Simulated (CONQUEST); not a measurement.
## SrAlSi under changes of volume

One of the cells (24.919 Å³/atom); the others are scaled copies at fixed shape and fractional positions:

```xyz
6
Lattice="4.2498 0.0000 0.0000 0.0000 4.7795 0.0000 0.0000 0.0000 7.3608" Properties=species:S:1:pos:R:3 pbc="T T T"
Sr    0.0000    0.0000    0.0000
Sr    2.1249    0.0000    3.6804
Si    0.0000    2.3897    4.9072
Si    2.1249    2.3897    1.2268
Al    0.0000    2.3897    2.4536
Al    2.1249    2.3897    6.1340
```

Measurements of this composition are mostly on another form, of space group No. 191.

- Program: CONQUEST 1.3
- Functional: PBE
- Potentials or basis: PseudoDojo NC PBE, DZP, grid of 40 × 48 × 72 points
- k mesh: 6 × 6 × 4
- Occupations: fermi-dirac, width 0.05 eV
- Spin: no spin polarisation

| volume (Å³/atom) | energy over the lowest point (meV/atom) | pressure (GPa) | largest force (eV/Å) |
| --- | --- | --- | --- |
| 23.424 | ? | ? | ? |
| 23.922 | 14.57 | 3.4 | 0.004 |
| 24.420 | 5.96 | 2.1 | 0.005 |
| 24.919 | 1.13 | 1.0 | 0.005 |
| 25.417 | 0.00 | -0.2 | 0.005 |
| 25.915 | 2.15 | -1.2 | 0.006 |
| 26.414 | 7.10 | -2.0 | 0.005 |

Problem. What does the run at 23.424 Å³/atom give?

Solution. Energy over the lowest point 27.62 meV/atom; pressure 5.0 GPa; largest force 0.007 eV/Å.

Worked out: A Birch-Murnaghan fit of order 3 (a polynomial in V^(-2/3)) to the other rows has its minimum at 25.34 Å³/atom with B0 = V·E''(V) = 54 GPa and B' = 4.1 at fixed shape and positions, which overstates the stiffness. It gives 27.63 meV/atom at 23.424 Å³/atom, against the run's 27.62, and -dE/dV = 4.9 GPa, against 5.0.

Energies are extrapolated to zero smearing.

Caveats: the basis of atomic orbitals isn't converged, which shifts pressures, moduli and gaps.

Cost: 7 timed runs behind this (PBE equation of state) needed 50 to 57 s of wall time each (median 54 s), on one thread of AMD EPYC 9R45 (Zen 5). Launch command: `Conquest`. The hosts were shared with other jobs.
